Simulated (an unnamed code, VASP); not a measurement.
# CaF3: VASP beside the unnamed code

```xyz
4
Lattice="-1.9120 1.9120 3.2440 1.9120 -1.9120 3.2440 1.9120 1.9120 -3.2440" Properties=species:S:1:pos:R:3 pbc="T T T"
Ca    0.0000    0.0000    0.0000
F     0.0000    0.0000    3.2440
F     1.9120    0.0000    1.6220
F     0.0000    1.9120    1.6220
```

Change from the starting cell: volume scaled by 1.02.

Alike in both runs: task single point; functional PBEsol; k mesh 10 × 10 × 10; occupations fermi-dirac, width 0.05 eV; no spin polarisation.

```csv
,VASP,unnamed code
version,VASP 6.6.1,unnamed code
potentials or method,"VASP PAW PBE potentials, release 64 (Ca_sv, F), cutoff 520 eV","all-electron LAPW, scalar-relativistic"
```

The unnamed code gave:

| Property | Result |
| --- | --- |
| gap on the k mesh at the Fermi level (eV) | none |
| pressure (GPa) | -4.8 |
| largest component of the traceless stress (GPa) | 0.85 |

**Question.** What did VASP give for the same quantities?

**Answer.** gap on the k mesh at the Fermi level (eV): none; pressure (GPa): -5.0; largest component of the traceless stress (GPa): 0.83.

A gap of «none» marks a metal or a gap that the smearing closes. The unnamed code ran all-electron here, so the differences hold the error of VASP's frozen core and of both bases.

Caveats: an odd number of electrons without spin polarisation forces a metal; a magnetic or distorted state may lie lower; the PAW data sets were made with another functional, which shifts forces and pressure a little (VASP).

Time and hardware:

- unnamed code: 23 s of wall time on 2 threads of an Arm Neoverse V1, started by `dft run input.yaml --threads 2 --pin off --max-ram 8192MiB --backend cpu --events-out ev --progress --plain --runs-dir out`.

Each time is that of a single run on a shared host, so it is rough. A time includes anything else that the run computed. The unnamed code was a development build.
